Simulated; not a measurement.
The system is MgCdTe2.

```
CELL_PARAMETERS angstrom
2.30559 1.33114 7.50661
-2.30559 1.33114 7.50661
0.00000 -2.66227 7.50661
ATOMIC_POSITIONS crystal
Te 0.62370 0.62370 0.62370
Te 0.12661 0.12661 0.12661
Cd 0.00051 0.00051 0.00051
Mg 0.49918 0.49918 0.49918
```

The cell comes from a database or a generator and needn't be the stable form of this composition.

```yaml
Program: an electronic-structure code
Task: single point
Functional: PBE
Potentials_or_basis: built-in PAW
Cutoff: "420 eV (not typed: the program's choice for these potentials)"
k_mesh: 7 × 7 × 7
Occupations: fermi-dirac, width 0.05 eV
Spin: no spin polarisation
```

On this cell: pressure 0.8 GPa; largest force 0.039 eV/Å; band gap on the k mesh 1.31 eV, direct.

The same run follows on a disturbed copy (atoms moved at random, drawn with an rms of 0.05 Å):

```
CELL_PARAMETERS angstrom
2.30559 1.33114 7.50661
-2.30559 1.33114 7.50661
0.00000 -2.66227 7.50661
ATOMIC_POSITIONS crystal
Te 0.62015 0.63129 0.62729
Te 0.12675 0.12819 0.12327
Cd 0.00000 0.99734 0.00379
Mg 0.49889 0.49598 0.49139
```

Task: What changes?

Result: The energy moves by +10.5 meV/atom; pressure 1.0 GPa; largest force 0.552 eV/Å; band gap on the k mesh 1.28 eV, direct.

Forces on the atoms (eV/Å):
```
Te   0.156 -0.027 -0.529
Te   0.039  0.019  0.100
Cd  -0.141  0.034 -0.026
Mg  -0.054 -0.025  0.455
```

Stress tensor (GPa, compression positive):
```
 1.30  0.25 -0.15
 0.25  1.33  0.02
-0.15  0.02  0.32
```

Caveats: odd divisions of the mesh miss points on the zone boundary, where band edges often lie, so the gap on the mesh can be too wide; spin-orbit coupling is left out, which moves the levels of the heavy elements.

A k mesh can miss the band edges.

Of two timed runs behind this (PBE single point; inputs of 4 atoms), the shorter took 7.8 s of wall time and the longer 28 s, on 2 threads of AMD EPYC 7B13 (Zen 3). Launch command: `dft run input.yaml --threads 2 --pin off --max-ram 5120MiB --backend cpu --events-out ev --progress --plain --runs-dir out`. The hosts were shared with other jobs. The program was a development build.
